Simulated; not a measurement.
A plane-wave DFT run (scalar-relativistic PAW potentials unless the input names others): input and command.

```yaml
crystal:
  lattice:
    - [0.0, 1.8015677634, -6.0860250709]
    - [-3.1204068994, 0.0, 0.0]
    - [0.0, 10.8094065803, 0.0]
  atoms:
    - { symbol: Mo, position: [0.0, 0.0, 0.0] }
    - { symbol: Mo, position: [0.0, 0.5, 0.25] }
    - { symbol: Mo, position: [0.0, 0.0, 0.5] }
    - { symbol: Mo, position: [0.0, 0.5, 0.75] }
    - { symbol: S, position: [0.7369300487, 0.0, 0.3771783252] }
    - { symbol: S, position: [0.7369300487, 0.5, 0.6271783252] }
    - { symbol: S, position: [0.7369300487, 0.0, 0.8771783252] }
    - { symbol: S, position: [0.7369300487, 0.5, 0.1271783252] }
    - { symbol: S, position: [0.2630699513, 0.0, 0.1228216748] }
    - { symbol: S, position: [0.2630699513, 0.5, 0.3728216748] }
    - { symbol: S, position: [0.2630699513, 0.0, 0.6228216748] }
    - { symbol: S, position: [0.2630699513, 0.5, 0.8728216748] }
basis:
  ecutwfc: "20 eV"
kpoints:
  mp_grid: { grid: [8, 15, 5] }
hamiltonian:
  xc: pbesol
scf:
  occupations: { method: gaussian, width: 0.15 }
  max_iter: 80
output:
  forces: true
  eigenvalues: true
  stress: true
```

```bash
dft run input.yaml --threads 2 --pin off --max-ram 5120MiB --backend cpu --events-out ev --progress --plain --runs-dir out
```

Task: Will this input run?

Result: The program refuses it, because of a cutoff far too low (basis.ecutwfc: 420 → "20 eV"). With the sound run's settings it is accepted.

Abridged log:
```
Error: inconsistent input (basis.ecutwfc, kpoints): the smallest per-k basis holds n_pw = 35 plane waves (k-point 151, counted from 0 among those solved) but the deck needs at least 53 band(s) per channel, and no run solves more bands than the smallest per-k basis has plane waves; raise basis.ecutwfc until the smallest per-k basis, which caps the automatic band count, holds at least 53 plane waves
```